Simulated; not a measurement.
Crystal: FeSb2.

```
CELL_PARAMETERS angstrom
5.82300 0.00000 0.00000
0.00000 6.52300 0.00000
0.00000 0.00000 3.19400
ATOMIC_POSITIONS crystal
Sb 0.31180 0.14370 0.50000
Sb 0.68820 0.85630 0.50000
Sb 0.81180 0.35630 0.00000
Sb 0.18820 0.64370 0.00000
Fe 0.50000 0.50000 0.50000
Fe 0.00000 0.00000 0.00000
```

```yaml
Program: an electronic-structure code
Task: relaxation of cell and atoms
Functional: PBEsol
Potentials_or_basis: built-in PAW
Cutoff: "420 eV (not typed: the program's choice for these potentials)"
k_mesh: 5 × 4 × 8
Occupations: fermi-dirac, width 0.05 eV
Spin: collinear spin, ferromagnetic start
Starting_moments: "[0.0, 0.0, 0.0, 0.0, 3.0, 3.0] μB"
Hubbard_terms: Fe d U = 1 eV
```

At the start: volume 20.22 Å³/atom.

Task: Where does the relaxation end?

Result: It ends after 8 steps and the volume is 19.89 Å³/atom (-1.6 %); space group Pnnm (No. 58, to 0.05 Å); moment 2.04 μB per cell.

Step by step:
| step | energy change (eV) | largest force (eV/Å) | volume (Å³) |
| --- | --- | --- | --- |
| 1 | 0.0000 | 0.3659 | 121.32 |
| 2 | -0.0899 | 0.1137 | 118.05 |
| 3 | -0.1025 | 0.2198 | 118.55 |
| 4 | -0.1142 | 0.0083 | 119.31 |
| 5 | -0.1150 | 0.0079 | 119.56 |
| 6 | -0.1154 | 0.0011 | 119.35 |
| 7 | -0.1149 | 0.0010 | 119.35 |
| 8 | -0.1149 | 0.0010 | 119.35 |

Final structure:
```cif
data_structure
_symmetry_space_group_name_H-M 'P 1'
_symmetry_Int_Tables_number 1
_cell_length_a 5.6609
_cell_length_b 6.4308
_cell_length_c 3.2784
_cell_angle_alpha 90.000
_cell_angle_beta 90.000
_cell_angle_gamma 90.000
_cell_volume 119.35
loop_
_atom_site_label
_atom_site_type_symbol
_atom_site_fract_x
_atom_site_fract_y
_atom_site_fract_z
_atom_site_occupancy
Sb1 Sb 0.30090 0.14595 0.50000 1
Sb2 Sb 0.69910 0.85405 0.50000 1
Sb3 Sb 0.80090 0.35405 0.00000 1
Sb4 Sb 0.19910 0.64595 0.00000 1
Fe1 Fe 0.50000 0.50000 0.50000 1
Fe2 Fe 0.00000 0.00000 0.00000 1
```

Caveat: the magnetic or orbital state may not be the lowest; the plane-wave basis is chosen anew once the cell has moved, so the energies of steps on either side of that aren't comparable; only a ferromagnetic start was run, and an antiferromagnetic order may lie lower in energy; the PAW data sets come from PBE, with cores solved anew for the run's functional, which leaves a small shift of forces and pressure; the U is typed as a test and isn't derived for this compound.

Cost: the PBEsol+U cell relaxation behind this (6 atoms in its input) took 7.4 min (wall time) on 2 threads of Arm Neoverse V2, with a peak memory of 1.5 GiB. Command: `dft run input.yaml --threads 2 --pin off --max-ram 5632MiB --backend cpu --events-out ev --progress --plain --runs-dir out`. The host was shared, so the time is rough. The program was a development build.
